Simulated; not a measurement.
Fe: the effect of functional

The system is Fe.

```
Fe
1.0
    -1.43332    1.43332    1.43332
     1.43332   -1.43332    1.43332
     1.43332    1.43332   -1.43332
Fe
1
Direct
  0.00000 0.00000 0.00000
```

The cell isn't the ideal one: volume scaled by 0.98.

Alike in all runs:

- Program: an electronic-structure code
- Task: single point
- Potentials or basis: all-electron LAPW, scalar-relativistic
- Cutoff: 307 eV (chosen from the basis error)
- Basis error allowed: 0.001 eV/atom
- k mesh: 13 × 13 × 13
- Occupations: fermi-dirac, width 0.05 eV
- Spin: collinear spin, ferromagnetic start
- Starting moments: [3.0] μB

```tsv
functional	pressure (GPa)	moment (μB)
LDA	-23.8	2.16
PBEsol	-16.0	2.19
r2SCAN	?	?
```

Task: What does the run with functional r2SCAN give?

Result: Pressure -0.1 GPa; moment 2.65 μB.

Cost: 3 timed runs behind this took 9.7 to 16 s of wall time each, on 2 threads of Intel Xeon Platinum 8259CL (Skylake/Cascade Lake). The hosts were shared with other jobs. The program was a development build.
